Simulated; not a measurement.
The system is CsCaF3.

```
CELL_PARAMETERS angstrom
4.52053 0.00000 0.00000
0.00000 4.52053 0.00000
0.00000 0.00000 4.52053
ATOMIC_POSITIONS crystal
Cs 0.00000 0.00000 0.00000
Ca 0.50000 0.50000 0.50000
F 0.50000 0.50000 0.00000
F 0.50000 0.00000 0.50000
F 0.00000 0.50000 0.50000
```

The cell comes from a database or a generator and needn't be the stable form of this composition.

```yaml
Program: an electronic-structure code
Task: single point
Functional: PBE
Potentials_or_basis: built-in PAW
Cutoff: "420 eV (not typed: the program's choice for these potentials)"
k_mesh: 6 × 6 × 6
Occupations: fermi-dirac, width 0.05 eV
Spin: no spin polarisation
```

On this cell: pressure 2.0 GPa; largest force zero by symmetry; band gap on the k mesh 7.18 eV, indirect (least direct gap 7.21 eV).

The same run follows on a disturbed copy (atoms moved at random, drawn with an rms of 0.05 Å):

```
Cs Ca F
1.0
     4.52053    0.00000    0.00000
     0.00000    4.52053    0.00000
     0.00000    0.00000    4.52053
Cs Ca F
1 1 3
Direct
  0.99913 0.00893 0.99543
  0.48994 0.49081 0.50838
  0.49813 0.49782 0.99808
  0.50170 0.00470 0.49511
  0.00296 0.49128 0.50617
```

Task: What changes?

Result: The energy moves by +7.3 meV/atom; pressure 2.3 GPa; largest force 0.667 eV/Å; band gap on the k mesh 7.18 eV, indirect (least direct gap 7.21 eV).

Forces on the atoms (eV/Å):
```
Cs  -0.040 -0.124  0.079
Ca   0.390  0.427 -0.333
F   -0.002  0.025  0.251
F   -0.019 -0.387  0.029
F   -0.329  0.058 -0.026
```

Stress tensor (GPa, compression positive):
```
 2.32 -0.01  0.02
-0.01  2.30 -0.01
 0.02 -0.01  2.22
```

Caveats: spin-orbit coupling is left out, which moves the levels of the heavy elements.

A k mesh can miss the band edges.

Timing: of two timed runs behind this (PBE single point; inputs of 5 atoms), the shorter needed 2.3 s of wall time and the longer 13 s, on 2 threads of Intel Xeon at 2.7 GHz. Launch command: `dft run input.yaml --threads 2 --pin off --max-ram 5120MiB --backend cpu --events-out ev --progress --plain --runs-dir out`. The hosts were shared, so the times are rough. The program was a development build.
